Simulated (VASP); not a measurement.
Runs of VASP 6.6.1 on TiSi. The structure is orthorhombic, space group Amm2 (No. 38). The conventional cell has a = 3.799 Å, b = 3.613 Å, c = 4.279 Å, α = 90.00°, β = 90.00°, γ = 90.00°. Ti (site symmetry mm2) has 8 Si at 2.62 to 2.90 Å and 4 Ti at 2.80 Å as nearest neighbours. Si (site symmetry mm2) is surrounded by 8 Ti at 2.62 to 2.90 Å and 4 Si at 2.80 Å. The cell comes from a database or a generator and needn't be the stable form of this composition.

```tsv
potentials or basis	pressure (GPa)	largest force (eV/Å)
VASP PAW PBE potentials, release 54 (Ti, Si)	-0.6	0.05
VASP PAW PBE potentials, release 64 (Ti, Si)	-0.6	0.05
VASP PAW PBE potentials, release 64 (Ti_sv, Si)	-0.2	0.04
VASP PAW PBE potentials, release 64 (Ti_pv, Si)	-0.1	0.04
VASP PAW PBE potentials, release 64 (Ti_sv_GW, Si_GW)	(a)	0.04
VASP PAW PBE potentials, release 54 (Ti_sv, Si)	-0.2	0.04
```

Alike in all rows: task band structure; level PBE; no spin polarisation; cell as given; k mesh 7 × 10 × 10; cutoff (eV) 600; smearing fermi-dirac 0.05 eV.

Fill in the values left out.

(a) -0.9.

The runs don't all hold the same shells in valence.

Timing: 6 timed runs behind this (PBE band structure; inputs of 2 atoms) took 28 to 72 s of wall time each (median 46 s), on one MPI rank of Intel Xeon Platinum 8488C (Sapphire Rapids). Launch command: `mpirun -np 1 vasp_std > vasp.out`. The hosts were shared with other jobs.
